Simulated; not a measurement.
Deforming ZrN

```
Zr N
1.0
     0.00000    2.28423    2.28423
     2.28423    0.00000    2.28423
     2.28423    2.28423    0.00000
Zr N
1 1
Direct
  0.00000 0.00000 0.00000
  0.50000 0.50000 0.50000
```

Atom numbers follow the list: Zr1, N2.

Conventional cell: a = 4.568 Å, b = 4.568 Å, c = 4.568 Å, α = 90.00°, β = 90.00°, γ = 90.00°. Zr (atom 1) has 6 N at 2.28 Å as nearest neighbours. Around N (atom 2) lie 6 Zr at 2.28 Å.

The cell is COD entry 4303945, as deposited and not checked against the literature; nothing was relaxed.

Spin polarisation is left out, and whether a magnetic state lies lower isn't shown here.

All numbers below come from DFT, PBE, all-electron LAPW, scalar-relativistic.

Settings: a Γ-centred 9×9×9 k mesh, Fermi–Dirac smearing of 0.01 eV, basis error target 0.25 meV/atom, no spin polarisation.

The unchanged cell is at 4.48 GPa.

In a metal, stresses and small energies carry noise from the k mesh.

x, y and z are the Cartesian axes of the cell as listed; fractional coordinates follow a strain, and an engineering shear is twice the off-diagonal strain component.

With this change (z strained by -1.5 % at fixed volume), what becomes of the energy and stress?

Energy change +5 meV/atom; stress change (xx, yy, zz, yz, xz, xy) -3.02, -3.02, 6.85, 0.00, 0.00, 0.00 GPa, compression positive.

With z strained by +2 % at fixed volume: energy change +8 meV/atom; stress change (xx, yy, zz, yz, xz, xy) 4.60, 4.60, -7.77, 0.00, 0.00, 0.00 GPa, compression positive.

With this change (atom 1 (Zr) moved by (0.1414, 0.1414, 0.0000) Å), what becomes of the energy and stress and forces?

Energy change +103 meV/atom; stress change (xx, yy, zz, yz, xz, xy) 6.62, 6.62, 0.52, 0.00, 0.00, -0.97 GPa, compression positive; change of the force on Zr1 (-1.516, -1.516, 0.000) eV/Å.

With this change (equal xy, yz and zx engineering shear strains of -3 %), what becomes of the energy and stress?

Energy change +9 meV/atom; stress change (xx, yy, zz, yz, xz, xy) 0.06, 0.06, 0.06, 3.25, 3.25, 3.25 GPa, compression positive.

With this change (equal xy, yz and zx engineering shear strains of -1 %), what becomes of the energy and stress?

Energy change under 1 meV/atom; stress change (xx, yy, zz, yz, xz, xy) -0.01, -0.01, -0.01, 0.71, 0.71, 0.71 GPa, compression positive.

With this change (equal xy, yz and zx engineering shear strains of +2 %), what becomes of the energy and stress?

Energy change +4 meV/atom; stress change (xx, yy, zz, yz, xz, xy) 0.03, 0.03, 0.03, -2.05, -2.05, -2.05 GPa, compression positive.

With equal xy, yz and zx engineering shear strains of -2 %: energy change +3 meV/atom; stress change (xx, yy, zz, yz, xz, xy) 0.01, 0.01, 0.01, 1.81, 1.81, 1.81 GPa, compression positive.

With equal xy, yz and zx engineering shear strains of +1 %: energy change under 1 meV/atom; stress change (xx, yy, zz, yz, xz, xy) -0.01, -0.01, -0.01, -0.81, -0.81, -0.81 GPa, compression positive.

With this change (equal xy, yz and zx engineering shear strains of +3 %), what becomes of the energy and stress?

Energy change +10 meV/atom; stress change (xx, yy, zz, yz, xz, xy) 0.13, 0.13, 0.13, -3.62, -3.62, -3.62 GPa, compression positive.

What force constant does this one finite step give for Zr1 along its displacement (all its periodic images move with it)?

k = −ΔF·u/|u|² = 10.72 eV/Å², so the force pulls the atom back.

Cost: 10 timed runs behind this (inputs of 2 atoms) took 12 to 36 s of wall time each (median 19 s), on one thread of Arm Neoverse V2 (where recorded). Some hosts were shared with other jobs. The program was a development build.
